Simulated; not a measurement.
# SrC2 under changes of volume

One of the cells (19.089 Å³/atom); the others are scaled copies at fixed shape and fractional positions:

```
Sr C
1.0
    -2.05715    2.05715    3.38300
     2.05715   -2.05715    3.38300
     2.05715    2.05715   -3.38300
Sr C
1 2
Direct
  0.00000 0.00000 0.00000
  0.58800 0.58800 0.00000
  0.41200 0.41200 0.00000
```

```yaml
Program: an electronic-structure code
Functional: PBE
Potentials_or_basis: built-in PAW
Cutoff: "420 eV (not typed: the program's choice for these potentials)"
k_mesh: 9 × 9 × 9
Occupations: fermi-dirac, width 0.05 eV
Spin: no spin polarisation
```

| volume (Å³/atom) | energy over the lowest point (meV/atom) | pressure (GPa) | gap on the mesh (eV) | largest force (eV/Å) |
| --- | --- | --- | --- | --- |
| 17.943 | 104.54 | 13.7 | 1.88 | 9.238 |
| 18.325 | 74.80 | 11.3 | 1.91 | 8.291 |
| 18.707 | 50.58 | 9.1 | 1.94 | 7.399 |
| 19.089 | 31.42 | 7.0 | 1.97 | 6.554 |
| 19.470 | ? | ? | ? | ? |
| 19.852 | 6.51 | 3.5 | 2.02 | 5.002 |
| 20.234 | 0.00 | 2.0 | 2.05 | 4.288 |

Q: What does the run at 19.470 Å³/atom give?

A: Energy over the lowest point 16.86 meV/atom; pressure 5.2 GPa; gap on the mesh 2.00 eV; largest force 5.756 eV/Å.

Worked out: A Birch-Murnaghan fit of order 3 (a polynomial in V^(-2/3)) to the other rows has its minimum at 20.78 Å³/atom, just outside them, with B0 = V·E''(V) = 71 GPa and B' = 3.8 at fixed shape and positions, which overstates the stiffness. It gives 16.88 meV/atom at 19.470 Å³/atom, against the run's 16.86, and -dE/dV = 5.2 GPa, against 5.2. A straight line through the other rows of the gap, of slope 1.4 eV per unit of ln V, gives 2.00 eV, against the run's 2.00.

Energies are extrapolated to zero smearing.

Caveats: odd divisions of the mesh miss points on the zone boundary, where band edges often lie, so the gap on the mesh can be too wide; forces of over 1 eV/Å show positions far from the minimum, so gaps and moduli don't describe the material at rest.

A mesh can miss the band edges. Spin-orbit coupling on Sr is left out.

Timing: 7 timed runs behind this (PBE single point; inputs of 3 atoms) took 1.3 to 1.9 s of wall time each (median 1.5 s), on 2 threads of Arm Neoverse V2. Launch command: `dft run input.yaml --threads 2 --pin off --max-ram 5120MiB --backend cpu --events-out ev --progress --plain --runs-dir out`. The hosts were shared, and the program was a development build.
